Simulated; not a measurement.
# How CuCl answers to pressure

```cif
data_structure
_symmetry_space_group_name_H-M 'Fm-3m'
_symmetry_Int_Tables_number 225
_cell_length_a 5.1118
_cell_length_b 5.1118
_cell_length_c 5.1118
_cell_angle_alpha 90.000
_cell_angle_beta 90.000
_cell_angle_gamma 90.000
_cell_volume 133.57
loop_
_atom_site_label
_atom_site_type_symbol
_atom_site_symmetry_multiplicity
_atom_site_Wyckoff_symbol
_atom_site_fract_x
_atom_site_fract_y
_atom_site_fract_z
_atom_site_occupancy
Cu1 Cu 4 a 0.00000 0.00000 0.00000 1
Cl1 Cl 4 b 0.50000 0.00000 0.00000 1
```

The runs use the primitive cell with vectors (0.000, 2.556, 2.556), (2.556, 0.000, 2.556), (2.556, 2.556, 0.000) Å, to which the k mesh refers.

The cell is the one relaxed in the Materials Project (mp-571386), not relaxed further here; entries there can be hypothetical.

Computed with an electronic-structure code, DFT, r2SCAN, all-electron LAPW, scalar-relativistic.

Settings: a Γ-centred 9×9×9 k mesh, Fermi–Dirac smearing of 0.02 eV, basis error target 0.5 meV/atom, no spin polarisation.

The cell is scaled evenly with fractional coordinates held. Semilocal gaps are too small, but their slopes carry over better.

```json
{"V/V(cell)": "0.9700", "P (GPa)": "0.81", "gap on the k mesh (eV)": "1.000"}
{"V/V(cell)": "1.0000", "P (GPa)": "-1.20", "gap on the k mesh (eV)": "0.888"}
{"V/V(cell)": "1.0300", "P (GPa)": "-2.87", "gap on the k mesh (eV)": "0.788"}
{"V/V(cell)": "1.0600", "P (GPa)": "-4.26", "gap on the k mesh (eV)": "0.700"}
```

From the rows at 0.9700 and 1.0300, what is the bulk modulus at the cell's volume?

B = −ΔP/Δln V = −[(-2.87) − (0.81)]/0.06002 = 61.3 GPa.

What are the gap's volume deformation potential and pressure coefficient?

dEg/dln V = (0.788 − 1.000)/0.06002 = -3.53 eV, and dEg/dP = −(dEg/dln V)/B = 58 meV/GPa: pressure widens the gap.

Predict the row at V/V(cell) = 0.9405. How far is a linear estimate of P off?

P = 3.17 GPa, gap 1.126 eV. The linear estimate P(cell) − B ln(V/V(cell)) = 2.56 GPa misses by 0.61 GPa, since the modulus grows under compression.

Time and hardware: 4 timed runs behind this (inputs of 2 atoms) took 5 to 8 s of wall time each, on one thread of Intel Xeon 6975P-C (Granite Rapids). Launch command: `dft run input.yaml --threads 1 --pin off --max-ram 2048MiB --backend cpu --events-out ev --progress --plain --runs-dir out`. The hosts were shared, so the times are rough. The program was a development build.
